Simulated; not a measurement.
## MgTl: the effect of functional

MgTl:

```xyz
2
Lattice="3.6280 0.0000 0.0000 0.0000 3.6280 0.0000 0.0000 0.0000 3.6280" Properties=species:S:1:pos:R:3 pbc="T T T"
Tl    1.8140    1.8140    1.8140
Mg    0.0000    0.0000    0.0000
```

Alike in all runs:

```yaml
Program: an electronic-structure code
Task: band structure
Potentials_or_basis: built-in PAW
k_mesh: 4 × 4 × 4
Occupations: fermi-dirac, width 0.05 eV
Spin: no spin polarisation
```

```csv
functional,cutoff,pressure (GPa)
LDA,420 eV (not typed: the program's choice for these potentials),?
PBEsol,420 eV (not typed: the program's choice for these potentials),0.6
r2SCAN,500 eV (not typed: the program's choice for these potentials),0.7
```

Question: What does the run with functional LDA give?

Answer: Pressure -1.2 GPa.

Caveats: all runs use coarse meshes; the PAW data sets come from PBE, with cores solved anew for the run's functional, which leaves a small shift of forces and pressure.

Wall time of the runs with 2 atoms in the input: PBEsol band structure, 0.7 s; LDA band structure, 0.9 s; r2SCAN band structure, 1.4 s. They ran on 2 threads of Intel Xeon 6975P-C (Granite Rapids). This isn't a like-for-like benchmark. The hosts were shared, and the program was a development build.
